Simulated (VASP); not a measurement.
Set up this calculation in VASP 6.6.1, as the native input.

```yaml
Task: single point
Functional: PBEsol
Potentials_or_basis: VASP PAW PBE potentials, release 64 (Pd, Ti_sv)
Cutoff: 520 eV
k_mesh: 7 × 7 × 7
Occupations: fermi-dirac, width 0.05 eV
Spin: no spin polarisation
Ladder: free
Further_INCAR_settings: ALGO = Normal; EDIFF = 1e-07; NBANDS = 29
```

The structure of TiPd3 lies in POSCAR:

```
TiPd3
1.0
    3.8200000000      0.0000000000      0.0000000000
    0.0000000000      3.8200000000      0.0000000000
    0.0000000000      0.0000000000      3.8200000000
Pd Ti
3 1
Direct
    0.5000000000      0.5000000000      0.0000000000
    0.5000000000      0.0000000000      0.5000000000
    0.0000000000      0.5000000000      0.5000000000
    0.0000000000      0.0000000000      0.0000000000
```

One way to write it, as run:

INCAR

```
PREC = Accurate
ENCUT = 520
EDIFF = 1E-7
ISMEAR = -1
SIGMA = 0.05
LREAL = False
LASPH = True
NELM = 80
ALGO = Normal
ISIF = 2
LWAVE = False
LCHARG = False
GGA = PS
NBANDS = 29
```

KPOINTS

```
regular mesh
0
Gamma
  7 7 7
```

Potentials or basis: VASP PAW PBE potentials, release 64 (Pd, Ti_sv).

Run with:

```sh
$ cat potpaw_PBE.64/Pd/POTCAR potpaw_PBE.64/Ti_sv/POTCAR > POTCAR
$ mpirun -np 1 vasp_std > vasp.out
```

Results of the run:

* Pressure: 8.2 GPa
* Band gap on the k mesh: none (metal or under the smearing width)

Caveat: the PAW data sets were made with another functional, which shifts forces and pressure a little.

Wall time 28 s on 1 thread of Intel(R) Xeon(R) Platinum 8259CL CPU @ 2.50GHz (Skylake/Cascade Lake), with other jobs on the host, peak memory 0.17 GiB.
